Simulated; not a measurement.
# Lower states of CoF2: further starts and searches

Aim: test whether CoF2 has a self-consistent state below the best one that plain SCF starts reached, by the runs listed below. We look at CoF2: the deposited crystal structure (space group P4_2/mnm), with 6 atoms per cell. Source: COD entry 2100986, which need not be the ambient phase.

Program: an electronic-structure code. Level of theory: DFT PBE, PAW, plane waves, scalar-relativistic. These are calculated values, not measurements.

## (1) The starting structure

Symmetry: P4_2/mnm, No. 136, tetragonal system. Conventional cell: a = 4.695 Å, b = 4.695 Å, c = 3.182 Å, α = 90.00°, β = 90.00°, γ = 90.00°. Co (site symmetry mmm) is surrounded by 6 F at 2.01 to 2.06 Å. F (site symmetry m2m) has 3 Co at 2.01 to 2.06 Å as nearest neighbours.

Coordinates:

```cif
data_structure
_symmetry_space_group_name_H-M 'P 1'
_symmetry_Int_Tables_number 1
_cell_length_a 4.6950
_cell_length_b 4.6950
_cell_length_c 3.1817
_cell_angle_alpha 90.000
_cell_angle_beta 90.000
_cell_angle_gamma 90.000
_cell_volume 70.13
loop_
_atom_site_label
_atom_site_type_symbol
_atom_site_fract_x
_atom_site_fract_y
_atom_site_fract_z
_atom_site_occupancy
Co1 Co 0.00000 0.00000 0.00000 1
Co2 Co 0.50000 0.50000 0.50000 1
F1 F 0.30346 0.30346 0.00000 1
F2 F 0.19654 0.80346 0.50000 1
F3 F 0.69654 0.69654 0.00000 1
F4 F 0.80346 0.19654 0.50000 1
```

Atoms are counted from 1 in the order of input.yaml (F6 and so on).

Known so far: 9 plain starts ended in 3 states. The lowest came from “moments +- scaled by 0.5, plain SCF [Co1 1.50, Co2 -1.50 μB]”: antiferromagnetic, site moments Co1 2.51, Co2 -2.51 μB, total 0.00 μB per cell, a gap of 0.52 eV on the k-mesh, free energy -13484.9753 eV.

Runs to come: parallel moments, default search for lower states; opposed moments +-, default search for lower states; the moments typed in its input, symmetry off, plain SCF; the moments typed in its input, standard search for lower states.

A plain SCF has the search for lower states switched off and ends at the first converged state. The default search lets the program follow hints of a lower state (another filling of open shells, a soft direction), where it sees any. The standard and full searches may also try other magnetic orders and fillings, and need not reach the lowest state. With a search on, the program may also reshape the start on open shells. 

Moments by site are taken inside atomic spheres; the rest lies between them.

## (2) Parallel moments, default search for lower states

The input, input.yaml:

```yaml
crystal:
  lattice:
    - [4.695, 0.0, 0.0]
    - [0.0, 4.695, 0.0]
    - [0.0, 0.0, 3.1817]
  atoms:
    - { symbol: Co, position: [0.0, 0.0, 0.0], spin: 3.0 }
    - { symbol: Co, position: [0.5, 0.5, 0.5], spin: 3.0 }
    - { symbol: F, position: [0.30346, 0.30346, 0.0] }
    - { symbol: F, position: [0.19654, 0.80346, 0.5] }
    - { symbol: F, position: [0.69654, 0.69654, 0.0] }
    - { symbol: F, position: [0.80346, 0.19654, 0.5] }
magnetization:
  spin_polarized: true
hamiltonian:
  xc: pbe
  pseudopotentials: { kind: paw }
basis:
  ecutwfc: 420
kpoints:
  mp_grid: { grid: [4, 4, 6] }
scf:
  occupations: { method: fermi_dirac, width: 0.02 }
output:
  forces: true
  stress: true
  write_density: true
  write_potential: true
  elf: true
  volumetric_format: npy
```

Run with:

```bash
> dft run input.yaml --threads 2 --pin off --max-ram 5120MiB --backend cpu --events-out ev --progress --plain --runs-dir out
```

Output, shortened:

```text
[...]
Pseudopotentials: kind: paw
Pseudopotential: Co, paw, valence charge 17, recommended cutoff 420 eV (normal), Co.paw
Pseudopotential: F, paw, valence charge 7, recommended cutoff 420 eV (normal), F.paw
Functional definition: PBE
[...]
Crystal: 6 atoms, lattice volume = 70.134 Å³
Basis set: ecut = 420 eV, 1395 PW (Γ), exchange–correlation on 64×64×48 points (8 copies of the dense FFT grid, shifted against one another)
Bands: 41, of which v1, the nominal top of the filled ones, is band 31 counted from 1 (30 counted from 0)
Symmetry: 16 space group operations
Space group: P42/mnm (ITA 136), of the structure as read, at distance tolerance 4.1e-5 Å
Magnetic group: BNS 136.495 (UNI 1155), of the structure as read, at distance tolerance 4.1e-5 Å
k-points: 24 of 96
[...]
Starting moments: Σ|m| = 6 μB on 2 of 6 sites
[...]
SCF iter   1: F=—  HF=-13493.194663 eV  |F-HF|=—  |Δ(HF+E_count)|=         —  Δρ=3.90e-1 (↑1.26e-1 ↓3.90e-1)  dr2=1.25e2  dr2_m=1.73e1  M=1.846 μB ∫|m|=1.847 μB  β_m=0.30  ethr=3.10e-3  ⟨swp⟩=6.2  Hψ=7568  notcnv=0
[...]
spin=Collinear: Kerker preconditioning applied to the charge; magnetization (m = ρ↑ − ρ↓) channel mixes plain (no charge-response kernel on spin).
[...]
Starting moments: Σ|m| = 6 μB on 2 of 6 sites; this step starts from the density that it was given
[...]
SCF iter   1: F=—  HF=-13484.929247 eV  |F-HF|=—  |Δ(HF+E_count)|=         —  Δρ=2.10e-6 (↑1.48e-6 ↓2.10e-6)  dr2=6.36e-9  dr2_m=1.73e-10  M=6.000 μB ∫|m|=6.028 μB  ethr=1.03e-11  ⟨swp⟩=1.0  Hψ=8647  notcnv=0
[...]
WARN: an SCF from antiferromagnetic starting moments (-3.00, 3.00, 0.00, 0.00, 0.00, 0.00 Bohr magnetons, atom by atom) was not made, by what the run has read of turns of its moments that order reads lower: the deck asks for what bars it, or types moments that do [...]
SCF converged after 14 iterations
Magnetization: 6.0000 μB (34.0000 up, 28.0000 down)
Absolute magnetization: 6.0260 μB (∫|ρ↑−ρ↓|, with the PAW one-centre terms)
Spin contamination: 0.0058 ħ² per cell (⟨S²⟩ above its minimum at these occupations)
Per-site moments (μB) at R_I (Å): [(2.558998217479818, 0.8311434770344144), (2.558998217479818, 0.8311434770344145), (0.12525106864068408, 0.8311434770344145), (0.12525106864068436, 0.8311434770344145), (0.12525106864068414, 0.8311434770344144), (0.12525106864068478, 0.8311434770344145)]
Free energy (F): -13484.929247 eV
[...]
E sigma→0 (E₀):  -13484.929247 eV
Entropy (-TS):   -0.000001 eV (-0.000 meV/atom)
Fermi energy:    7.616538 eV
[...]
--- Forces (eV/Å), atoms counted from 1 ---
  atom   1  Co     0.00000000    -0.00000000     0.00000000
  atom   2  Co     0.00000000     0.00000000     0.00000000
  atom   3  F     -0.03247506    -0.03247506     0.00000000
  atom   4  F      0.03247506    -0.03247506     0.00000000
  atom   5  F      0.03247506     0.03247506     0.00000000
  atom   6  F     -0.03247506     0.03247506     0.00000000
[...]
--- Stress (GPa, compression-positive) ---
        2.562828       0.000000       0.000000
        0.000000       2.562828       0.000000
        0.000000       0.000000       4.419775
  P = ⅓ Tr σ = 3.1818 GPa (31.818 kbar)
--- Band table (eV; the first three rows and the last of 48) ---
[...]
```

Caution: the run may have ended on a state that is not the lowest.

Wall time 7 s (2 threads of Intel Xeon 6975P-C (Granite Rapids), shared host); peak memory 0.56 GiB.

The state reached is ferromagnetic, site moments Co1 2.56, Co2 2.56 μB, total 6.00 μB per cell, a gap of 0.42 eV on the k-mesh. Against step 1, the lowest until now, it is 7.7 meV/atom higher.

## (3) Opposed moments +-, default search for lower states

input.yaml, as its differences from that of step 2:

```diff
@@ -7,3 +7,3 @@
     - { symbol: Co, position: [0.0, 0.0, 0.0], spin: 3.0 }
-    - { symbol: Co, position: [0.5, 0.5, 0.5], spin: 3.0 }
+    - { symbol: Co, position: [0.5, 0.5, 0.5], spin: -3.0 }
     - { symbol: F, position: [0.30346, 0.30346, 0.0] }
@@ -26,5 +26 @@
   stress: true
-  write_density: true
-  write_potential: true
-  elf: true
-  volumetric_format: npy
```

Run with:

```bash
> dft run input.yaml --threads 2 --pin off --max-ram 5120MiB --backend cpu --events-out ev --progress --plain --runs-dir out
```

Output, shortened:

```text
[... 13 lines as in an earlier run ...]
Space group: Cmmm (ITA 65), of the structure as read, at distance tolerance 4.1e-5 Å
Magnetic group: BNS 136.498 (UNI 1158), of the structure as read, at distance tolerance 4.1e-5 Å
k-points: 28 of 96
[... 6 lines as in an earlier run ...]
Starting moments: Σ|m| = 6 μB on 2 of 6 sites
Starting magnetic order: altermagnet, d-wave, planar spin-momentum locking; spin-degenerate planes through Γ normal to [0 1 0], [1 0 0] of the run's lattice
[... 2 lines as in an earlier run ...]
SCF iter   1: F=—  HF=-13493.150903 eV  |F-HF|=—  |Δ(HF+E_count)|=         —  Δρ=2.89e-1 (↑2.89e-1 ↓2.89e-1)  dr2=1.25e2  dr2_m=1.69e1  M=-0.000 μB ∫|m|=1.727 μB  β_m=0.30  ethr=3.10e-3  ⟨swp⟩=6.0  Hψ=8778  notcnv=0  defer=1
[...]
[... 1 line as in an earlier run ...]
[...]
Symmetry: 4 space group operations
k-points: 40 of 96
[...]
an SCF along what the orbitals of the run's state read of its open shells (or to have them read: on a GPU, or by another smearing), with 4 of the crystal's symmetry operations given up (40 k-points in place of 28), reached no lower state that the run goes on to. This is no proof of a minimum
SCF converged after 14 iterations
Magnetization: 0.0000 μB (31.0000 up, 31.0000 down)
Absolute magnetization: 5.6237 μB (∫|ρ↑−ρ↓|, with the PAW one-centre terms)
Spin contamination: 2.9190 ħ² per cell (⟨S²⟩ above its minimum at these occupations)
Per-site moments (μB) at R_I (Å): [(2.50524092769509, 0.8311434770344144), (-2.5052391168361154, 0.8311434770344145), (-0.027965611499232164, 0.8311434770344145), (0.027963941555083707, 0.8311434770344145), (-0.027965611499232, 0.8311434770344144), (0.027963941555083582, 0.8311434770344145)]
Free energy (F): -13484.975314 eV
[...]
E sigma→0 (E₀):  -13484.975314 eV
Entropy (-TS):   -0.000000 eV (-0.000 meV/atom)
Fermi energy:    7.698265 eV
[... 28 lines left out: energy terms, forces, stress ...]
```

Wall time 15 s (2 threads of Intel Xeon 6975P-C (Granite Rapids), shared host); peak memory 0.87 GiB.

This is the state of step 1 again (antiferromagnetic), after 18 iterations.

## (4) The moments typed in its input, symmetry off, plain SCF

input.yaml, as its differences from that of step 3:

```diff
@@ -12,2 +12,3 @@
     - { symbol: F, position: [0.80346, 0.19654, 0.5] }
+  symmetry: { detect: false, time_reversal: true }
 magnetization:
@@ -23,2 +24,3 @@
   occupations: { method: fermi_dirac, width: 0.02 }
+  lower_state_search: "off"
 output:
@@ -26 +28,5 @@
   stress: true
+  write_density: true
+  write_potential: true
+  elf: true
+  volumetric_format: npy
```

Run with:

```bash
> dft run input.yaml --threads 2 --pin off --max-ram 5120MiB --backend cpu --events-out ev --progress --plain --runs-dir out
```

Output, shortened:

```text
[... 12 lines as in an earlier run ...]
Symmetry: 1 space group operations
k-points: 52 of 96 (time reversal used)
[... 6 lines as in an earlier run ...]
Starting moments: Σ|m| = 6 μB on 2 of 6 sites
[... 2 lines as in an earlier run ...]
SCF iter   1: F=—  HF=-13520.289241 eV  |F-HF|=—  |Δ(HF+E_count)|=         —  Δρ=4.28e-1 (↑4.28e-1 ↓4.28e-1)  dr2=3.06e2  dr2_m=2.99e1  M=-0.000 μB ∫|m|=0.565 μB  β_m=0.30  ethr=3.10e-3  ⟨swp⟩=6.0  Hψ=16353  notcnv=0  defer=3
[...]
[... 1 line as in an earlier run ...]
[...]
spin-set hold released at iteration 3 (the charge has settled, or the pull on large starting moments outlasts its swing): the magnetisation degrees of freedom join the quasi-Newton model from the next iteration; the mixer history was flushed
[...]
SCF iter  21: F=-13484.975314 eV  HF=-13484.975314 eV  |F-HF|=1.24e-8  |Δ(HF+E_count)|=   1.64e-8  Δρ=3.67e-6 (↑3.20e-6 ↓3.67e-6)  dr2=3.31e-8  dr2_m=8.06e-10  M=0.000 μB ∫|m|=5.623 μB  ethr=1.61e-10  ⟨swp⟩=13.3  Hψ=28711  notcnv=0
[...]
SCF converged after 21 iterations
Magnetization: 0.0000 μB (31.0000 up, 31.0000 down)
Absolute magnetization: 5.6237 μB (∫|ρ↑−ρ↓|, with the PAW one-centre terms)
Spin contamination: 2.9190 ħ² per cell (⟨S²⟩ above its minimum at these occupations)
Per-site moments (μB) at R_I (Å): [(2.50524348160193, 0.8311434770344144), (-2.5052310327602987, 0.8311434770344145), (-0.02796791721020775, 0.8311434770344145), (0.027961380229434955, 0.8311434770344145), (-0.027967911742889286, 0.8311434770344144), (0.027961382557126543, 0.8311434770344145)]
Free energy (F): -13484.975314 eV
[...]
E sigma→0 (E₀):  -13484.975314 eV
Entropy (-TS):   -0.000000 eV (-0.000 meV/atom)
Fermi energy:    7.698160 eV
[... 33 lines left out: energy terms, forces, stress, bands ...]
```

It took 15 s on 2 threads of Intel Xeon 6975P-C (Granite Rapids), shared host; peak memory 0.51 GiB.

Nothing new: the 21 iterations lead to the state found in step 1 (antiferromagnetic).

## (5) The moments typed in its input, standard search for lower states

input.yaml, as its differences from that of step 4:

```diff
@@ -12,3 +12,2 @@
     - { symbol: F, position: [0.80346, 0.19654, 0.5] }
-  symmetry: { detect: false, time_reversal: true }
 magnetization:
@@ -24,3 +23,3 @@
   occupations: { method: fermi_dirac, width: 0.02 }
-  lower_state_search: "off"
+  lower_state_search: standard
 output:
@@ -28,5 +27 @@
   stress: true
-  write_density: true
-  write_potential: true
-  elf: true
-  volumetric_format: npy
```

Run with:

```bash
> dft run input.yaml --threads 2 --pin off --max-ram 5120MiB --backend cpu --events-out ev --progress --plain --runs-dir out
```

Output, shortened:

```text
the run goes by scf.lower_state_search standard: where its kind and settings allow, a search for a lower-energy state can add stability tests and further SCF calculations, which can take several times, in some runs tens of times, as long as the SCF (see the manual's entry of the key); [...]
[... 22 lines as in an earlier run ...]
Starting moments: Σ|m| = 6 μB on 2 of 6 sites
Starting magnetic order: altermagnet, d-wave, planar spin-momentum locking; spin-degenerate planes through Γ normal to [0 1 0], [1 0 0] of the run's lattice
[... 2 lines as in an earlier run ...]
SCF iter   1: F=—  HF=-13493.150903 eV  |F-HF|=—  |Δ(HF+E_count)|=         —  Δρ=2.89e-1 (↑2.89e-1 ↓2.89e-1)  dr2=1.25e2  dr2_m=1.69e1  M=-0.000 μB ∫|m|=1.727 μB  β_m=0.30  ethr=3.10e-3  ⟨swp⟩=6.0  Hψ=8778  notcnv=0  defer=1
[...]
[... 1 line as in an earlier run ...]
[...]
[... 2 lines as in an earlier run ...]
[...]
SCF iter   4: F=—  HF=-13484.974309 eV  |F-HF|=—  |Δ(HF+E_count)|=   1.30e-3  Δρ=3.59e-4 (↑3.53e-4 ↓3.59e-4)  dr2=5.64e-5  dr2_m=3.76e-5  M=-0.000 μB ∫|m|=5.624 μB  ethr=1.61e-6  ⟨swp⟩=1.0  Hψ=9734  notcnv=0
[... 1 line as in an earlier run ...]
SCF converged after 14 iterations
Magnetization: 0.0000 μB (31.0000 up, 31.0000 down)
Absolute magnetization: 5.6237 μB (∫|ρ↑−ρ↓|, with the PAW one-centre terms)
Spin contamination: 2.9190 ħ² per cell (⟨S²⟩ above its minimum at these occupations)
Per-site moments (μB) at R_I (Å): [(2.50524092769509, 0.8311434770344144), (-2.5052391168361154, 0.8311434770344145), (-0.027965611499232164, 0.8311434770344145), (0.027963941555083707, 0.8311434770344145), (-0.027965611499232, 0.8311434770344144), (0.027963941555083582, 0.8311434770344145)]
Free energy (F): -13484.975314 eV
[...]
E sigma→0 (E₀):  -13484.975314 eV
Entropy (-TS):   -0.000000 eV (-0.000 meV/atom)
Fermi energy:    7.698265 eV
[... 28 lines left out: energy terms, forces, stress ...]
```

Run time: 16 s. Hardware: 2 threads of Intel Xeon 6975P-C (Granite Rapids), shared host; peak memory 0.87 GiB.

Nothing new: the 18 iterations lead to the state found in step 1 (antiferromagnetic).

## (6) All ends together

| step | iterations | state | moments of Co1 Co2 (μB) | total (μB) | gap (eV) | pressure (GPa) | above lowest (meV/atom) |
| --- | --- | --- | --- | --- | --- | --- | --- |
| 1 | 39 | 1 | 2.51 -2.51 | 0.00 | 0.52 | 3.0 | 0.0 |
| 2 | 15 | 2 | 2.56 2.56 | 6.00 | 0.42 | 3.2 | 7.7 |
| 3 | 18 | 1 | 2.51 -2.51 | 0.00 | 0.52 | 3.0 | 0.0 |
| 4 | 21 | 1 | 2.51 -2.51 | 0.00 | 0.52 | 3.0 | 0.0 |
| 5 | 18 | 1 | 2.51 -2.51 | 0.00 | 0.52 | 3.0 | 0.0 |

States are numbered from the lowest. Starts by step: 2 parallel moments, default search for lower states; 3 opposed moments +-, default search for lower states; 4 the moments typed in its input, symmetry off, plain SCF; 5 the moments typed in its input, standard search for lower states. Step 1 is the best of the earlier plain starts.

The 4 runs of this session took 53 s in all, from 7 s to 16 s each.

Decimal logarithm of the largest residual (eV) by iteration, counted through all cycles of a run:

| iteration | step 2 | step 3 | step 4 | step 5 |
| --- | --- | --- | --- | --- |
| 1 | 2.1 | 2.1 | 2.5 | 2.1 |
| 2 | 0.7 | 0.7 | 0.9 | 0.7 |
| 3 | 0.4 | 0.4 | 0.3 | 0.4 |
| 4 | -0.4 | -0.2 | 0.0 | -0.2 |
| 5 | -0.8 | -0.7 | 1.3 | -0.7 |
| 6 | -1.5 | -1.5 | 0.7 | -1.5 |
| 8 | -2.3 | -3.3 | -0.8 | -3.3 |
| 10 | -4.2 | -4.3 | -2.2 | -4.3 |
| 12 | -6.3 | -5.6 | -2.6 | -5.6 |
| 14 | -8.2 | -7.1 | -2.9 | -7.1 |
| 16 | - | -2.1 | -4.2 | -2.1 |
| 17 | - | -3.0 | -4.7 | -3.0 |
| 19 | - | - | -6.1 | - |
| 21 | - | - | -7.5 | - |

## (7) What came out

```
         quantity                                                      value
  distinct states  2 from 5 converged runs, the best start of step 1 counted
     lowest state                                          antiferromagnetic
      its moments                                     Co1 2.51, Co2 -2.51 μB
     total moment                                           0.00 μB per cell
gap on the k-mesh                                                    0.52 eV
         pressure                                                    3.0 GPa
    largest force                                                 0.050 eV/Å
       next state                         ferromagnetic, 7.7 meV/atom higher
```

**Reading.** No run goes below the best plain start. Distinct end states: 2, from 5 converged runs. The best ferromagnetic state lies 7.7 meV/atom above the best antiferromagnetic one. The search isn't exhaustive: larger magnetic cells and non-collinear orders weren't tried.
